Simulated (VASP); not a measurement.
# SiRu: single point with revPBE+U

The system is SiRu.

```xyz
2
Lattice="2.7071 0.0000 0.0000 0.0000 2.7071 0.0000 0.0000 0.0000 2.7071" Properties=species:S:1:pos:R:3 pbc="T T T"
Ru    0.0000    0.0000    0.0000
Si    1.3535    1.3535    1.3535
```

The cell comes from a database or a generator and needn't be the stable form of this composition.

The cell isn't the ideal one: volume scaled by 0.8.

```
Program                : VASP 6.6.1
Task                   : single point
Functional             : revPBE
Potentials or basis    : VASP PAW PBE potentials, release 54 (Ru_pv, Si)
Cutoff                 : 520 eV
k mesh                 : 7 × 7 × 7
Occupations            : tetrahedron
Spin                   : spin-orbit coupling, no magnetisation
Hubbard terms          : Ru d U = 5 eV, J = 0.5 eV
LDAUTYPE               : 1
Hund's J               : 0.5
Further INCAR settings : ALGO = Normal; EDIFF = 1e-06; NBANDS = 30
```

```yaml
Pressure: 98.2 GPa
Valence_electrons_inside_the_program's_atomic_spheres: Ru 13.64; Si 1.71
```

Run time: 12 s on 1 thread of AMD EPYC 9R45 (Zen 5), on a shared host, peak memory 0.14 GiB.

Caveat: the PAW data sets were made with another functional, which shifts forces and pressure a little; the U is typed as a test and isn't derived for this compound.
